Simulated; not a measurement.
# Ga2Pt: estimating a transition pressure

Method: DFT PBE, scalar-relativistic, plane waves, PAW. All cells share a 420 eV cutoff and Γ-centred k meshes spaced at most about 0.3 Å⁻¹ (about 0.25 or finer for metals, 2π included). No spin polarisation.

Temperature and zero-point effects are left out. All cells are relaxed at this level.

```
form       space group         conventional cell  V (Å³/atom)  E over A (meV/atom)
   A   Fm-3m (No. 225)               a = 6.009 Å        18.08                    0
   B  I4/mmm (No. 139)  a = 3.469 Å, c = 7.925 Å        15.90                  155
```

Question: Estimate the pressure at which B overtakes A in enthalpy, neglecting compression.

Answer: With H = E + PV and fixed volumes, the enthalpies cross at P = ΔE/(V_A − V) for a denser form of volume V). For B: 0.155 eV / 2.18 Å³ = 0.0711 eV/Å³ = 11 GPa. (1 eV/Å³ = 160.2 GPa.) The more open form is usually the softer one, so ΔV shrinks under load and the true crossing tends to lie higher; dense phases that weren't computed may step in before it.

Origin: A, reached from a cell as deposited in COD, among other starts; B, invented. Shaken at random and relaxed again, A came back. These runs have no spin–orbit coupling, which can matter for Pt.
